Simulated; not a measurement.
Single points with r2SCAN, PAW, spin-restricted, at the geometries given.

**Question.** Rank them by band gap on the k mesh, smallest first (a metal counts as zero).
A.
Ba2YRuO6 (500 eV, 7×7×7 mesh on the cell that ran, as a rule the primitive one, fermi-dirac 0.1 eV)
Space group Fm-3m (No. 225). a = 8.409 Å, b = 8.409 Å, c = 8.409 Å, α = 90.00°, β = 90.00°, γ = 90.00°
```
atom  site  symmetry       x       y       z
   O   24e      4m.m  0.2657  0.0000  0.0000
  Ba    8c      -43m  0.2500  0.7500  0.7500
   Y    4a      m-3m  0.0000  0.0000  0.0000
  Ru    4b      m-3m  0.5000  0.0000  0.0000
```
B.
KH (500 eV, 8×8×8 mesh on the cell that ran, as a rule the primitive one, fermi-dirac 0.1 eV)
Space group Fm-3m (No. 225). a = 5.986 Å, b = 5.986 Å, c = 5.986 Å, α = 90.00°, β = 90.00°, γ = 90.00°
| atom | site | symmetry | x | y | z |
| --- | --- | --- | --- | --- | --- |
| K | 4a | m-3m | 0.0000 | 0.0000 | 0.0000 |
| H | 4b | m-3m | 0.5000 | 0.0000 | 0.0000 |
C.
ScCuO2 (500 eV, 12×12×4 mesh on the cell that ran, as a rule the primitive one, fermi-dirac 0.0607 eV)
Space group P6_3/mmc (No. 194). a = 3.288 Å, b = 3.288 Å, c = 11.606 Å, α = 90.00°, β = 90.00°, γ = 120.00°
```
atom  site  symmetry       x       y       z
  Cu    2c      -6m2  0.3333  0.6667  0.2500
  Sc    2a      -3m.  0.0000  0.0000  0.0000
   O    4f       3m.  0.3333  0.6667  0.0898
```

**Answer.** A (metal), C (2.54 eV), B (3.81 eV).

Origins: ScCuO2, a database entry at a rescaled volume; KH, a known structure type with other elements, at an estimated volume; Ba2YRuO6, a database entry at a rescaled volume. Caveats for one or more cells: many states at the Fermi level without spin polarisation, so a magnetic state may lie lower; correlation that this level lacks may open a gap in such a compound.

Cost: 3 timed runs behind this (inputs of 2 to 10 atoms) took 11 s to 2.3 min of wall time each, on one thread of various Arm Neoverse and Intel Xeon processors. Launch command: `dft run input.yaml --threads 1 --pin off --max-ram 2560MiB --backend cpu --events-out ev --progress --plain --runs-dir out`. The hosts were shared, so the times are rough. The program was a development build.
